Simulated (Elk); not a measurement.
GaP under changes of volume

One of the cells (20.240 Å³/atom); the others are scaled copies at fixed shape and fractional positions:

```
CELL_PARAMETERS angstrom
0.00000 2.72525 2.72525
2.72525 0.00000 2.72525
2.72525 2.72525 0.00000
ATOMIC_POSITIONS crystal
Ga 0.00000 0.00000 0.00000
P 0.75000 0.75000 0.75000
```

- Program: Elk 11.2.3 (patched build)
- Functional: LDA
- Potentials or basis: APW+lo converged
- rgkmax: 10
- k mesh: 8 × 8 × 8
- Occupations: fermi-dirac, width 0.05 eV
- Spin: no spin polarisation

```tsv
volume (Å³/atom)	energy over the lowest point (meV/atom)	gap on the mesh (eV)
19.026	?	?
19.431	0.00	1.42
19.836	0.37	1.46
20.240	5.14	1.49
20.645	13.83	1.44
21.050	26.04	1.29
21.455	41.37	1.13
```

Q: What does the run at 19.026 Å³/atom give?

A: Energy over the lowest point 4.56 meV/atom; gap on the mesh 1.37 eV.

Worked out: A Birch-Murnaghan fit of order 3 (a polynomial in V^(-2/3)) to the other rows has its minimum at 19.60 Å³/atom with B0 = V·E''(V) = 90 GPa and B' = 4.5. It gives 4.57 meV/atom at 19.026 Å³/atom, against the run's 4.56. A parabola through the other rows of the gap, of slope 8.37 eV per unit of ln V there, extrapolates to 1.27 eV, against the run's 1.37.

Energies are extrapolated to zero smearing.

Caveats: some core charge leaks from the spheres.

A mesh can miss the band edges. Spin-orbit coupling on Ga is left out.

Timing: 7 timed runs behind this (LDA equation of state; inputs of 2 atoms) needed 2.2 to 2.5 min of wall time each (median 2.3 min), on 4 threads of Intel Xeon at 2.5 GHz (Skylake/Cascade Lake). Launch command: `OMP_NUM_THREADS=4 elk`. The hosts were shared with other jobs, which can slow a run.
